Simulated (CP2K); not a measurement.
# GaN (Fm-3m) in CP2K: notebook, part 2 of 2

CP2K 2026.2.

### 4 Band structure, PBEsol

gan_bands.inp reads:

```
&GLOBAL
  PROJECT gan_bands
  RUN_TYPE ENERGY_FORCE
  PRINT_LEVEL LOW
&END GLOBAL
&FORCE_EVAL
  METHOD QS
  STRESS_TENSOR ANALYTICAL
  &DFT
    BASIS_SET_FILE_NAME BASIS_MOLOPT_UZH
    POTENTIAL_FILE_NAME POTENTIAL_UZH
    &MGRID
      CUTOFF 450
      REL_CUTOFF 60
      NGRIDS 4
    &END MGRID
    &QS
      METHOD GPW
      EPS_DEFAULT 1.0E-9
    &END QS
    &KPOINTS
      SCHEME MONKHORST-PACK 11 11 11
      GAMMA_CENTERED T
      SYMMETRY T
      SYMMETRY_BACKEND SPGLIB
    &END KPOINTS
    &SCF
      SCF_GUESS ATOMIC
      EPS_SCF 1.0E-6
      MAX_SCF 100
      ADDED_MOS 10
      CHOLESKY OFF
      EPS_EIGVAL 1.0E-7
      &DIAGONALIZATION ON
        ALGORITHM STANDARD
      &END DIAGONALIZATION
      &MIXING ON
        METHOD BROYDEN_MIXING
        ALPHA 0.4
        BETA 1.5
        NBUFFER 8
      &END MIXING
      &SMEAR ON
        METHOD FERMI_DIRAC
        ELECTRONIC_TEMPERATURE [K] 300.557
      &END SMEAR
    &END SCF
    &XC
      &XC_FUNCTIONAL
        &GGA_X_PBE_SOL
        &END GGA_X_PBE_SOL
        &GGA_C_PBE_SOL
        &END GGA_C_PBE_SOL
      &END XC_FUNCTIONAL
    &END XC
    &PRINT
      &KPOINTS ON
      &END KPOINTS
      &MULLIKEN ON
      &END MULLIKEN
      &MO ON
        ENERGIES T
        OCCUPATION_NUMBERS T
        &EACH
          QS_SCF 0
        &END EACH
        ADD_LAST NUMERIC
      &END MO
      &LOWDIN ON
      &END LOWDIN
      &HIRSHFELD ON
        SHAPE_FUNCTION DENSITY
      &END HIRSHFELD
      &BAND_STRUCTURE
        FILE_NAME bands.bs
        ADDED_MOS 6
        &KPOINT_SET
          UNITS B_VECTOR
          NPOINTS 6
          SPECIAL_POINT GAMMA 0.00000000 0.00000000 0.00000000
          SPECIAL_POINT X 0.50000000 0.00000000 0.50000000
          SPECIAL_POINT W 0.50000000 0.25000000 0.75000000
          SPECIAL_POINT K 0.37500000 0.37500000 0.75000000
          SPECIAL_POINT GAMMA 0.00000000 0.00000000 0.00000000
          SPECIAL_POINT L 0.50000000 0.50000000 0.50000000
          SPECIAL_POINT U 0.62500000 0.25000000 0.62500000
          SPECIAL_POINT W 0.50000000 0.25000000 0.75000000
          SPECIAL_POINT L 0.50000000 0.50000000 0.50000000
          SPECIAL_POINT K 0.37500000 0.37500000 0.75000000
        &END KPOINT_SET
        &KPOINT_SET
          UNITS B_VECTOR
          NPOINTS 6
          SPECIAL_POINT U 0.62500000 0.25000000 0.62500000
          SPECIAL_POINT X 0.50000000 0.00000000 0.50000000
        &END KPOINT_SET
      &END BAND_STRUCTURE
    &END PRINT
  &END DFT
  &SUBSYS
    &CELL
      A 3.0196782959 0.0000000000 0.0000000000
      B 1.5098391479 2.6151181155 0.0000000000
      C 1.5098391479 0.8717060385 2.4655570041
      PERIODIC XYZ
    &END CELL
    &COORD
      Ga  0.0000000000 0.0000000000 0.0000000000
      N   3.0196782958 1.7434120770 1.2327785020
    &END COORD
    &KIND Ga
      BASIS_SET TZVP-MOLOPT-PBE-GTH-q13
      POTENTIAL GTH-PBE-q13
    &END KIND
    &KIND N
      BASIS_SET TZVP-MOLOPT-PBE-GTH-q5
      POTENTIAL GTH-PBE-q5
    &END KIND
    &PRINT
      &ATOMIC_COORDINATES ON
      &END ATOMIC_COORDINATES
      &CELL ON
      &END CELL
    &END PRINT
  &END SUBSYS
  &PRINT
    &FORCES ON
    &END FORCES
    &STRESS_TENSOR ON
    &END STRESS_TENSOR
  &END PRINT
&END FORCE_EVAL
```

Potentials or basis: POTENTIAL_UZH Ga GTH-PBE-q13, N GTH-PBE-q5; TZVP-MOLOPT-PBE-GTH basis.

Launch:

```
$ OMP_NUM_THREADS=1 cp2k.psmp -i gan_bands.inp -o gan_bands.out
```

The run converged. Its results:

* Free energy: -2295.5486 eV
* Pressure: -4.1 GPa
* Band gap on the k mesh: 0.32 eV, indirect (least direct gap 2.32 eV)
* Band gap along the path: 0.17 eV, indirect (least direct gap 2.32 eV)
* Mulliken charges: Ga +1.67; N -1.67 e
* Hirshfeld charges: Ga +0.34; N -0.34 e

Levels at the corners of the path, in eV from the valence-band top:
| point | band 6 | band 7 | band 8 | band 9 | band 10 | band 11 | band 12 | band 13 |
| --- | --- | --- | --- | --- | --- | --- | --- | --- |
| Γ | -13.84 | -0.55 | -0.55 | -0.55 | 1.77 | 14.72 | 14.72 | 14.72 |
| X | -11.01 | -7.07 | -3.04 | -3.04 | 0.17 | 7.79 | 11.50 | 13.90 |
| W | -11.23 | -5.31 | -5.31 | -4.70 | 4.77 | 9.38 | 10.06 | 10.06 |
| K | -11.41 | -6.11 | -5.77 | -2.12 | 2.81 | 8.72 | 10.81 | 12.04 |
| Γ | -13.84 | -0.55 | -0.55 | -0.55 | 1.77 | 14.72 | 14.72 | 14.72 |
| L | -13.70 | -8.25 | -0.16 | -0.16 | 4.37 | 8.68 | 8.68 | 8.88 |
| U | -11.41 | -6.11 | -5.77 | -2.12 | 2.81 | 8.72 | 10.81 | 12.04 |
| W | -11.23 | -5.31 | -5.31 | -4.70 | 4.77 | 9.38 | 10.06 | 10.06 |
| L | -13.70 | -8.25 | -0.16 | -0.16 | 4.37 | 8.68 | 8.68 | 8.88 |
| K | -11.41 | -6.11 | -5.77 | -2.12 | 2.81 | 8.72 | 10.81 | 12.04 |
| U | -11.41 | -6.11 | -5.77 | -2.12 | 2.81 | 8.72 | 10.81 | 12.04 |
| X | -11.01 | -7.07 | -3.04 | -3.04 | 0.17 | 7.79 | 11.50 | 13.90 |

Caveat: Mulliken charges move with the basis; the potentials were made for another functional, which shifts forces and pressure; the mesh misses the band edges, which the band path finds closer together; the basis of atomic orbitals isn't converged, which shifts pressures, moduli and gaps.

### 5 Band structure, r2SCAN

gan_bands.inp, as its differences from that of step 4:

```diff
@@ -12,5 +12,5 @@
     &MGRID
-      CUTOFF 450
+      CUTOFF 675
       REL_CUTOFF 60
-      NGRIDS 4
+      NGRIDS 5
     &END MGRID
@@ -18,3 +18,3 @@
       METHOD GPW
-      EPS_DEFAULT 1.0E-9
+      EPS_DEFAULT 1.0E-10
     &END QS
@@ -44,3 +44,3 @@
         METHOD FERMI_DIRAC
-        ELECTRONIC_TEMPERATURE [K] 300.557
+        ELECTRONIC_TEMPERATURE 580.23
       &END SMEAR
@@ -49,6 +49,6 @@
       &XC_FUNCTIONAL
-        &GGA_X_PBE_SOL
-        &END GGA_X_PBE_SOL
-        &GGA_C_PBE_SOL
-        &END GGA_C_PBE_SOL
+        &MGGA_X_R2SCAN
+        &END MGGA_X_R2SCAN
+        &MGGA_C_R2SCAN
+        &END MGGA_C_R2SCAN
       &END XC_FUNCTIONAL
@@ -75,3 +75,3 @@
         FILE_NAME bands.bs
-        ADDED_MOS 6
+        ADDED_MOS 2
         &KPOINT_SET
@@ -111,8 +111,8 @@
     &KIND Ga
-      BASIS_SET TZVP-MOLOPT-PBE-GTH-q13
-      POTENTIAL GTH-PBE-q13
+      BASIS_SET TZVP-MOLOPT-SCAN-GTH-q13
+      POTENTIAL GTH-SCAN-q13
     &END KIND
     &KIND N
-      BASIS_SET TZVP-MOLOPT-PBE-GTH-q5
-      POTENTIAL GTH-PBE-q5
+      BASIS_SET TZVP-MOLOPT-SCAN-GTH-q5
+      POTENTIAL GTH-SCAN-q5
     &END KIND
```

Potentials or basis: POTENTIAL_UZH Ga GTH-SCAN-q13, N GTH-SCAN-q5; TZVP-MOLOPT-SCAN-GTH basis.

Launch:

```
$ OMP_NUM_THREADS=1 cp2k.psmp -i gan_bands.inp -o gan_bands.out
```

It converged, with:

```yaml
Free_energy: -2287.8226 eV
Pressure: -6.1 GPa
Band_gap_on_the_k_mesh: 0.81 eV, indirect (least direct gap 2.80 eV)
Band_gap_along_the_path: 0.67 eV, indirect (least direct gap 2.80 eV)
Mulliken_charges: Ga +1.92; N -1.92 e
Hirshfeld_charges: Ga +0.38; N -0.38 e
```

Levels at the corners of the path, in eV from the valence-band top:
| point | band 7 | band 8 | band 9 | band 10 | band 11 | band 12 |
| --- | --- | --- | --- | --- | --- | --- |
| Γ | -0.56 | -0.56 | -0.56 | 2.24 | 15.75 | 15.75 |
| X | -7.10 | -3.10 | -3.10 | 0.67 | 8.69 | 12.60 |
| W | -5.34 | -5.34 | -4.63 | 5.27 | 10.13 | 11.04 |
| K | -6.13 | -5.75 | -2.15 | 3.33 | 9.61 | 11.84 |
| Γ | -0.56 | -0.56 | -0.56 | 2.24 | 15.75 | 15.75 |
| L | -8.27 | -0.17 | -0.17 | 5.10 | 9.37 | 9.37 |
| U | -6.13 | -5.75 | -2.15 | 3.33 | 9.61 | 11.84 |
| W | -5.34 | -5.34 | -4.63 | 5.27 | 10.13 | 11.04 |
| L | -8.27 | -0.17 | -0.17 | 5.10 | 9.37 | 9.37 |
| K | -6.13 | -5.75 | -2.15 | 3.33 | 9.61 | 11.84 |
| U | -6.13 | -5.75 | -2.15 | 3.33 | 9.61 | 11.84 |
| X | -7.10 | -3.10 | -3.10 | 0.67 | 8.69 | 12.60 |

Caveat: Mulliken charges move with the basis; the mesh misses the band edges, which the band path finds closer together; the basis of atomic orbitals isn't converged, which shifts pressures, moduli and gaps.

### 6 Band structure, TB-mBJ

gan_bands.inp, as its differences from that of step 5:

```diff
@@ -2,3 +2,3 @@
   PROJECT gan_bands
-  RUN_TYPE ENERGY_FORCE
+  RUN_TYPE ENERGY
   PRINT_LEVEL LOW
@@ -7,3 +7,2 @@
   METHOD QS
-  STRESS_TENSOR ANALYTICAL
   &DFT
@@ -14,3 +13,3 @@
       REL_CUTOFF 60
-      NGRIDS 5
+      NGRIDS 4
     &END MGRID
@@ -18,3 +17,3 @@
       METHOD GPW
-      EPS_DEFAULT 1.0E-10
+      EPS_DEFAULT 1.0E-9
     &END QS
@@ -44,3 +43,3 @@
         METHOD FERMI_DIRAC
-        ELECTRONIC_TEMPERATURE 580.23
+        ELECTRONIC_TEMPERATURE [K] 580.226
       &END SMEAR
@@ -49,6 +48,6 @@
       &XC_FUNCTIONAL
-        &MGGA_X_R2SCAN
-        &END MGGA_X_R2SCAN
-        &MGGA_C_R2SCAN
-        &END MGGA_C_R2SCAN
+        &MGGA_X_TB09
+        &END MGGA_X_TB09
+        &LDA_C_PW
+        &END LDA_C_PW
       &END XC_FUNCTIONAL
@@ -68,13 +67,8 @@
       &END MO
-      &LOWDIN ON
-      &END LOWDIN
-      &HIRSHFELD ON
-        SHAPE_FUNCTION DENSITY
-      &END HIRSHFELD
       &BAND_STRUCTURE
         FILE_NAME bands.bs
-        ADDED_MOS 2
+        ADDED_MOS 6
         &KPOINT_SET
           UNITS B_VECTOR
-          NPOINTS 6
+          NPOINTS 8
           SPECIAL_POINT GAMMA 0.00000000 0.00000000 0.00000000
@@ -92,3 +86,3 @@
           UNITS B_VECTOR
-          NPOINTS 6
+          NPOINTS 8
           SPECIAL_POINT U 0.62500000 0.25000000 0.62500000
@@ -101,5 +95,4 @@
     &CELL
-      A 3.0196782959 0.0000000000 0.0000000000
-      B 1.5098391479 2.6151181155 0.0000000000
-      C 1.5098391479 0.8717060385 2.4655570041
+      ABC 3.0196782959 3.0196782959 3.0196782959
+      ALPHA_BETA_GAMMA 60.0000000005 60.0000000008 60.0000000008
       PERIODIC XYZ
@@ -111,8 +104,8 @@
     &KIND Ga
-      BASIS_SET TZVP-MOLOPT-SCAN-GTH-q13
-      POTENTIAL GTH-SCAN-q13
+      BASIS_SET TZVP-MOLOPT-PBE-GTH-q13
+      POTENTIAL GTH-PBE-q13
     &END KIND
     &KIND N
-      BASIS_SET TZVP-MOLOPT-SCAN-GTH-q5
-      POTENTIAL GTH-SCAN-q5
+      BASIS_SET TZVP-MOLOPT-PBE-GTH-q5
+      POTENTIAL GTH-PBE-q5
     &END KIND
@@ -128,4 +121,2 @@
     &END FORCES
-    &STRESS_TENSOR ON
-    &END STRESS_TENSOR
   &END PRINT
```

Potentials or basis: POTENTIAL_UZH Ga GTH-PBE-q13, N GTH-PBE-q5; TZVP-MOLOPT-PBE-GTH basis.

Launch:

```
$ OMP_NUM_THREADS=1 cp2k.psmp -i gan_bands.inp -o gan_bands.out
```

The run converged. Its results:

| Quantity | Value |
| --- | --- |
| Band gap on the k mesh | 0.26 eV, indirect (least direct gap 2.60 eV) |
| Band gap along the path | 0.11 eV, indirect (least direct gap 2.60 eV) |
| Mulliken charges | Ga +1.52; N -1.52 e |

Levels at the corners of the path, in eV from the valence-band top:
```csv
point,band 7,band 8,band 9,band 10,band 11,band 12
Γ,-0.89,-0.89,-0.89,1.71,14.95,14.95
X,-7.40,-3.42,-3.42,0.11,8.31,12.11
W,-5.47,-5.47,-4.76,4.87,9.37,10.49
K,-6.26,-5.82,-2.29,2.80,9.07,11.32
Γ,-0.89,-0.89,-0.89,1.71,14.95,14.95
L,-7.75,-0.08,-0.08,4.39,8.57,8.57
U,-6.26,-5.82,-2.29,2.80,9.07,11.32
W,-5.47,-5.47,-4.76,4.87,9.37,10.49
L,-7.75,-0.08,-0.08,4.39,8.57,8.57
K,-6.26,-5.82,-2.29,2.80,9.07,11.32
U,-6.26,-5.82,-2.29,2.80,9.07,11.32
X,-7.40,-3.42,-3.42,0.11,8.31,12.11
```

Caveat: Mulliken charges move with the basis; this is a model potential without an energy functional, so only levels have meaning; the potentials were made for another functional, which shifts forces and pressure; the mesh misses the band edges, which the band path finds closer together; the basis of atomic orbitals isn't converged, which shifts pressures, moduli and gaps.

### 7 The runs side by side

| level | potentials or basis | smearing | EPS_DEFAULT | NGRIDS | points a segment of the path (NPOINTS) | bands added on the path | CUTOFF of the grids | gap on the mesh (eV) | pressure (GPa) |
| --- | --- | --- | --- | --- | --- | --- | --- | --- | --- |
| PBE | POTENTIAL_UZH Ga GTH-PBE-q13, N GTH-PBE-q5; TZVP-MOLOPT-PBE-GTH basis | fermi-dirac 0.1 eV | 1.0E-10 | 5 | 6 | 6 | 450 Ry | 0.47 | 2.4 |
| LDA | GTH_POTENTIALS Ga GTH-PADE-q13, N GTH-PADE-q5; TZVP-MOLOPT-PBE-GTH basis | fermi-dirac 0.05 eV | 1.0E-9 | 5 | 10 | 6 | 450 Ry | 0.22 | -10.4 |
| PBEsol | POTENTIAL_UZH Ga GTH-PBE-q13, N GTH-PBE-q5; TZVP-MOLOPT-PBE-GTH basis | fermi-dirac 0.0259 eV | 1.0E-9 | 4 | 6 | 6 | 450 Ry | 0.32 | -4.1 |
| r2SCAN | POTENTIAL_UZH Ga GTH-SCAN-q13, N GTH-SCAN-q5; TZVP-MOLOPT-SCAN-GTH basis | fermi-dirac 0.05 eV | 1.0E-10 | 5 | 6 | 2 | 675 Ry | 0.81 | -6.1 |
| TB-mBJ | POTENTIAL_UZH Ga GTH-PBE-q13, N GTH-PBE-q5; TZVP-MOLOPT-PBE-GTH basis | fermi-dirac 0.05 eV | 1.0E-9 | 4 | 8 | 6 | 675 Ry | 0.26 | - |

Alike in all rows: task band structure; no spin polarisation; cell as given; k mesh 11 × 11 × 11.

Caveats: the mesh misses the band edges, which the band path finds closer together; the basis of atomic orbitals isn't converged, which shifts pressures, moduli and gaps; the potentials were made for another functional, which shifts forces and pressure (some runs); the run breaks the cell's symmetry a little (some runs); this is a model potential without an energy functional, so only levels have meaning (some runs).

Total energies depend on the potentials used, so only differences within one code and one set of settings carry meaning.
